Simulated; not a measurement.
Does relaxation matter for the field gradients of Sr₆YScB₆O₁₈?

Start: a structure deposited in the COD, atoms as given.

Space group R-3:H (No. 148); a = 12.2840, c = 9.2680 Å, γ = 120.00°.

```csv
site,Wyckoff,site symmetry,x,y,z
Sr,18f,1,0.8013,0.7086,0.3576
Y,3a,-3.,0.0000,0.0000,0.0000
Sc,3b,-3.,0.0000,0.0000,0.5000
B,18f,1,0.1958,0.0559,0.7609
O15,18f,1,0.5943,0.6677,0.4762
O21,18f,1,0.1639,0.0489,0.6162
O27,18f,1,0.4977,0.7921,0.5190
```

One atom of each set is listed; the run and its k-mesh use a cell of 32 atoms with edges of 7.74, 7.74, 7.74 Å.

All values are calculated (DFT, PBE, plane waves and PAW, scalar-relativistic, 420 eV cutoff, Γ-centred 3×3×3 k-points, Fermi–Dirac smearing 0.02 eV), not measured.

The largest force at the start is 0.61 eV/Å. Relaxing the ions at fixed cell moves them by 0.025 Å at most (atom 20, O) and 0.017 Å rms.

| site | moved (Å) | first shell before | first shell after | V_zz before (10²¹ V/m²) | η before |
| --- | --- | --- | --- | --- | --- |
| Sr | 0.013 | 9 O at 2.52–2.98 Å; also 1 B at 2.94 Å | 9 O at 2.52–2.99 Å; also 2 B at 2.93–2.99 Å | -4.40 | 0.84 |
| Y | 0.000 | 6 O at 2.28 Å | 6 O at 2.28 Å | -2.88 | 0.00 |
| Sc | 0.000 | 6 O at 2.09 Å | 6 O at 2.09 Å | 1.93 | 0.00 |
| B | 0.015 | 3 O at 1.36–1.39 Å | 3 O at 1.37–1.39 Å | 2.56 | 0.20 |
| O15 | 0.025 | 1 B at 1.36 Å | 1 B at 1.37 Å | -5.98 | 0.37 |
| O21 | 0.011 | 1 B at 1.39 Å, 1 Sc at 2.09 Å, angle 136° | 1 B at 1.39 Å, 1 Sc at 2.09 Å, angle 136° | -5.51 | 0.75 |
| O27 | 0.018 | 1 B at 1.39 Å, 1 Y at 2.28 Å, 1 Sr at 2.52 Å; also 1 Sr at 2.69 Å | 1 B at 1.39 Å, 1 Y at 2.28 Å, 1 Sr at 2.52 Å; also 1 Sr at 2.70 Å | -5.54 | 0.74 |

**Question.** What are V_zz and η after the relaxation?

**Answer.** 

| site | V_zz after | η after | change of V_zz |
| --- | --- | --- | --- |
| Sr | -4.38 | 0.78 | +0.02 |
| Y | -2.24 | 0.00 | +0.64 |
| Sc | 1.85 | 0.00 | -0.08 |
| B | 2.54 | 0.19 | -0.02 |
| O15 | -6.12 | 0.43 | -0.14 |
| O21 | -5.59 | 0.78 | -0.08 |
| O27 | -5.58 | 0.79 | -0.04 |

The largest change of V_zz is on Y, from -2.88 to -2.24. In per cent, |V_zz| changes by -1 on Sr, -22 on Y, -4 on Sc, -1 on B, +1 to +2 on O (all sites that start above 0.5).

Without spin–orbit coupling (the program notes it for Sr and Y) the gradients can shift by some per cent, and by up to a factor of two, as the program warns.

Cost: of two timed runs behind this (inputs of 32 atoms), the shorter took 47 s of wall time and the longer 2.2 min, on one thread of Arm Neoverse V2. Launch command: `dft run input.yaml --threads 1 --pin off --max-ram 3072MiB --backend cpu --events-out ev --progress --plain --runs-dir out`. The hosts were shared, so the times are rough. The program was a development build.
